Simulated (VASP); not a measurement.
Something may be wrong with this VASP 6.6.1 calculation of FeBO3.

The input run.py:

```python
from ase import Atoms
from ase.calculators.vasp import Vasp
from ase.filters import FrechetCellFilter
from ase.optimize import BFGS

atoms = Atoms(
    ['Fe', 'Fe', 'O', 'O', 'O', 'O', 'O', 'O', 'B', 'B'],
    cell=[[2.491603719, 1.4385280779, 5.2040369938], [-2.491603719, 1.4385280779, 5.2040369938], [0.0, -2.8770561558, 5.2040369938]],
    scaled_positions=[[0.0, 0.0, 0.0], [0.5, 0.5, 0.5], [0.5481, 0.25, 0.9519], [0.25, 0.9519, 0.5481], [0.9519, 0.5481, 0.25], [0.4519, 0.75, 0.0481], [0.75, 0.0481, 0.4519], [0.0481, 0.4519, 0.75], [0.25, 0.25, 0.25], [0.75, 0.75, 0.75]],
    pbc=True,
)
atoms.set_initial_magnetic_moments([3.0, 3.0, 0.0, 0.0, 0.0, 0.0, 0.0, 0.0, 0.0, 0.0])
calc = Vasp(
    directory='calc',
    xc='pbe',
    pp='PBE',
    setups='recommended',
    prec='Accurate',
    encut=600,
    ediff=1e-06,
    ismear=-5,
    sigma=0.05,
    lreal=False,
    lasph=True,
    nelm=72,
    algo='Fast',
    isif=2,
    lwave=False,
    lcharg=False,
    ispin=2,
    lorbit=11,
    lmaxmix=4,
    ldautype=2,
    ldauprint=1,
    ivdw=12,
    nupdown=60,
    ldau_luj={'Fe': {'L': 2, 'U': 7, 'J': 0}},
    kpts=[7, 7, 7],
    gamma=True,
)
atoms.calc = calc
opt = BFGS(FrechetCellFilter(atoms), trajectory='relax.traj')
converged = opt.run(fmax=0.01, steps=30)
print('converged:', converged)

print('energy (eV):', atoms.get_potential_energy())
print('free energy (eV):', atoms.get_potential_energy(force_consistent=True))
print('forces (eV/A):')
print(atoms.get_forces())
print('stress (eV/A^3, Voigt):', atoms.get_stress())
print('Fermi level (eV):', calc.get_fermi_level())
print('moment (muB):', atoms.get_magnetic_moment())
print('site moments (muB):', atoms.get_magnetic_moments())
print('cell (A, degrees):', atoms.cell.cellpar())
print('volume (A^3):', atoms.get_volume())
print('scaled positions:')
print(atoms.get_scaled_positions())
```

Potentials or basis: VASP PAW PBE potentials, release 64 (Fe, O, B).

Run with:

```sh
$ python run.py
```

Output:

```text

```

OUTCAR:

```text
ENCUT = 600.000000
[... 310 lines left out ...]
  o =  0.8799  v =  0.0000  0.0000  0.0000  0.0000  1.0000  0.0000  0.0000  0.0000  0.0000  0.0000      0.0000  0.0000  0.0000  0.0000  0.0000  0.0000  0.0000  0.0000  0.0000  0.0000
```

Problem. Diagnose the run.

Solution. The calculation hadn't finished when its time ran out. The input holds a flaw that was put in on purpose: moment fixed beyond the electrons at hand (ISPIN = 2; NUPDOWN = 60).

Time and hardware: the PBE+D3(BJ)+U cell relaxation behind this (10 atoms in its input) was stopped at its time limit after 5 min of wall time on one MPI rank of AMD EPYC 9R45 (Zen 5). The host was shared, so the time is rough.
